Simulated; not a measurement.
NaGdSe2: equation of state with r2SCAN

The system is NaGdSe2.

```
Gd Se Na
1.0
     2.08535    1.20398    6.91235
    -2.08535    1.20398    6.91235
     0.00000   -2.40796    6.91235
Gd Se Na
1 2 1
Direct
  0.00000 0.00000 0.00000
  0.25547 0.25547 0.25547
  0.74453 0.74453 0.74453
  0.50000 0.50000 0.50000
```

The cell comes from a database or a generator and needn't be the stable form of this composition.

```json
{"Program": "unnamed code", "Task": "equation of state", "Functional": "r2SCAN", "Potentials or basis": "built-in PAW", "Cutoff": "500 eV", "Density cutoff": "2000 eV", "k mesh": "8 × 8 × 8", "Occupations": "fermi-dirac, width 0.05 eV", "Spin": "collinear spin, ferromagnetic start", "Starting moments": "[7.0, 0.0, 0.0, 0.0] μB"}
```

| Item | Value |
| --- | --- |
| Equilibrium volume | 26.09 Å³/atom |
| Bulk modulus at fixed shape and positions | 55 GPa |
| Pressure derivative of the bulk modulus | 4.1 |

Energy against volume, from the lowest point:
```csv
volume (Å³/atom),energy (meV/atom)
24.471,19.19
24.991,8.53
25.512,2.27
26.032,0.00
26.553,1.31
27.074,5.87
27.594,13.35
```

All runs of the series together: 11 min on 2 threads of Intel(R) Xeon(R) Processor @ 2.50GHz (Skylake/Cascade Lake), with other jobs on the host.

Caveat: the magnetic or orbital state may not be the lowest; the cell was scaled at fixed shape and fractional positions, which overstates the stiffness of a crystal with free parameters, most of all of layers and chains; the PAW data sets were made with another functional, which shifts forces and pressure a little; without U or exact exchange the f levels are misplaced, which can shift volumes. The state reached can hang on the start; a lower one may exist.
